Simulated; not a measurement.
How far is PAW off for SrCu4As2?

```xyz
7
Lattice="2.1015 1.2133 7.8173 -2.1015 1.2133 7.8173 0.0000 -2.4266 7.8173" Properties=species:S:1:pos:R:3 pbc="T T T"
Sr    0.0000    0.0000    0.0000
Cu    0.0000    0.0000    3.3630
Cu    0.0000    0.0000   20.0890
Cu    0.0000    0.0000   10.2837
Cu    0.0000    0.0000   13.1683
As    0.0000    0.0000    5.8020
As    0.0000    0.0000   17.6500
```

Atoms are numbered in the order listed.

The cell is COD entry 1521016, as deposited and not checked against the literature; nothing was relaxed.

All numbers are computed: DFT, PBE, PAW with the program's default frozen-core files, scalar-relativistic; DFT, PBE, all-electron PAW with datasets made for the crystal, scalar-relativistic; DFT, PBE, all-electron LAPW, scalar-relativistic.

For PAW: a Γ-centred 9×9×9 k mesh, Fermi–Dirac smearing of 0.05 eV, cutoff 420 eV, no spin polarisation. The crystal-made all-electron datasets (AE datasets) take a cutoff of 320 eV at this cell. LAPW targets a basis error of 1 meV/atom. The runs share mesh, smearing and spin set-up. Plane-wave (PAW) pressures include the program's estimate of the Pulay term.

Stress and pressure are positive in compression.

Levels count from the Fermi level.

```csv
quantity,PAW,AE datasets,LAPW
pressure (GPa),0.90,0.89,0.89
stress xx (GPa),0.45,0.45,0.45
stress zz (GPa),1.79,1.79,1.79
"force on Cu2, z (eV/Å)",0.028,0.027,0.028
"force on Cu4, z (eV/Å)",0.085,0.087,0.087
"force on As6, z (eV/Å)",0.166,0.168,0.168
highest filled level at S0 (eV),-1.337,-1.337,-1.337
lowest empty level at S0 (eV),0.022,0.021,0.021
highest filled level at Γ (eV),-0.128,-0.128,-0.128
lowest empty level at Γ (eV),0.056,0.058,0.058
highest filled level at H0 (eV),-0.005,-0.006,-0.006
lowest empty level at H0 (eV),2.381,2.381,2.381
```

PAW's pressure differs from the LAPW value by about 0.01 GPa or less.

Run times: 3 timed runs behind this (inputs of 7 atoms) needed 64 s to 4.4 min of wall time each, on 4 threads (processor not recorded). The program was a development build.
